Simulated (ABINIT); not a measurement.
Crystal: AlP.

```
CELL_PARAMETERS angstrom
0.00000 2.72550 2.72550
2.72550 0.00000 2.72550
2.72550 2.72550 0.00000
ATOMIC_POSITIONS crystal
P 0.75000 0.75000 0.75000
Al 0.00000 0.00000 0.00000
```

Base run:

```yaml
Program: ABINIT 10.8.3 (patched build)
Functional: r2SCAN
Potentials_or_basis: JTH PAW PBE v2.0
Cutoff: 653 eV
k_mesh: 8 × 8 × 8
Occupations: fermi-dirac, width 0.05 eV
Spin: no spin polarisation
```

Its results: band gap on the k mesh 1.92 eV, indirect (least direct gap 4.01 eV).

Problem. The run is repeated on the same cell with these changes: functional from r2SCAN to TB-mBJ; potentials or basis from JTH PAW PBE v2.0 to JTH PAW LDA v2.0. What comes out?

Solution. Band gap on the k mesh 2.38 eV, indirect (least direct gap 4.28 eV).

Caveats: the constant c of TB-mBJ comes from the pseudo density here, which moves gaps by up to 0.3 eV between sets of potentials (some runs).

Wall times with 2 atoms in the input: r2SCAN band structure, 2.8 min; TB-mBJ band structure, 4.5 min. They ran on one thread of Arm Neoverse V1. Launch command: `abinit run.abi > log 2>&1`. Each time covers all that its run computed. The hosts were shared with other jobs, which can slow a run.
